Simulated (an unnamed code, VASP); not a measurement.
**CuO (Tenorite): VASP and the unnamed code over several settings**

```
Cu O
1.0
     2.29679   -1.67842    0.00000
     2.29679    1.67842    0.00000
    -0.84299    0.00000    4.95615
Cu O
2 2
Direct
  0.49680 0.00320 0.50000
  0.00320 0.49680 0.00000
  0.40560 0.57140 0.75370
  0.57140 0.40560 0.25370
```

Single points on this cell with VASP 6.6.1 and the unnamed code. Each row is one pair of runs. Alike in all rows: spin: off; k mesh: 10 × 10 × 5; smearing: fermi-dirac, width 0.05 eV.

| level | VASP's potentials, cutoff | unnamed code's potentials, cutoff | gap on the k mesh at the Fermi level (eV), VASP | gap on the k mesh at the Fermi level (eV), the unnamed code | pressure (GPa), VASP | pressure (GPa), the unnamed code | largest component of the traceless stress (GPa), VASP | largest component of the traceless stress (GPa), the unnamed code |
| --- | --- | --- | --- | --- | --- | --- | --- | --- |
| LDA | VASP PAW LDA potentials, release 64 (Cu, O), 520 eV | unnamed-code PAW, 420 eV | none | none | 3.1 | 2.0 | 2.14 | 2.01 |
| PBEsol | VASP PAW PBE potentials, release 64 (Cu, O), 520 eV | unnamed-code PAW, 420 eV | none | none | 10.5 | 9.7 | 3.04 | 2.92 |
| r2SCAN | VASP PAW PBE potentials, release 64 (Cu, O), 520 eV | unnamed-code PAW, 500 eV | none | ? | 12.8 | ? | 3.24 | ? |

Fill in what the unnamed code gave in row 3.

gap on the k mesh at the Fermi level (eV): none; pressure (GPa): 11.5; largest component of the traceless stress (GPa): 3.05.

A gap of «none» marks a metal or a gap that the smearing closes.

Caveats: the run has no spin polarisation; semilocal functionals often make such compounds metallic where correlation or magnetic order opens a gap, which also shifts bond lengths; the PAW data sets were made with another functional, which shifts forces and pressure a little (VASP); the pressure holds a Pulay correction of +1.0 GPa for the finite cutoff (unnamed code); the PAW data sets come from PBE, with cores solved anew for the run's functional, which leaves a small shift of forces and pressure (unnamed code); the pressure holds a Pulay correction of +0.8 GPa for the finite cutoff (unnamed code).

Wall times: LDA single point in the unnamed code, 13 s on 2 threads; PBEsol single point in the unnamed code, 13 s on 2 threads; r2SCAN single point in the unnamed code, 26 s on 2 threads. They ran on various AMD EPYC and Intel Xeon processors. The hosts were shared with other jobs. The unnamed code was a development build.
